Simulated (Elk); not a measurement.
**Bands of LiO**

```
Li O
1.0
     2.67161    0.00000    0.00000
     0.00000    2.67161    0.00000
     0.00000    0.00000    2.13188
Li O
1 1
Direct
  0.00000 0.00000 0.00000
  0.50000 0.50000 0.50000
```

Atom numbers follow the list: Li1, O2.

The cell is the one relaxed in the Materials Project (mp-1097030), not relaxed further here; entries there can be hypothetical.

Level of theory: DFT, PBE, all-electron APW+lo, Dirac cores, scalar-relativistic bands in Elk 11.2.3 with local patches.

Numerical set-up: a Γ-centred 12×12×15 k mesh, Fermi–Dirac smearing of 0.0272 eV, R·Kmax = 8 on the mean sphere radius, lmax = 10, no spin polarisation; no run of a second program bears this one out, and levels, gaps and moments can depend on Elk's basis and start.

Points in fractions of the reciprocal vectors of this cell: Γ (0, 0, 0), X (0, 0.5, 0), M (0.5, 0.5, 0), Z (0, 0, 0.5), R (0, 0.5, 0.5), A (0.5, 0.5, 0.5). The path joins them by straight lines in the order Γ–X–M–Γ–Z–R–A–Z–X; legs that retrace an earlier one aren't tabulated. Energies are in eV from the Fermi level.

List the levels at A between -14 and 8 eV.

-3.98, -1.68 (×2).

List the levels at R between -14 and 8 eV.

-4.86, -2.84, 0.66.

List the levels at X between -14 and 8 eV.

-4.51, -0.60, 2.24.

What is the band gap?

none: with an odd electron count and no spin polarisation the bands can't all be full, a metal in this set-up (spin order or a larger cell could open a gap).

Run time: the Elk run behind this (2 atoms in its input) took 85 s on one thread (processor not recorded).
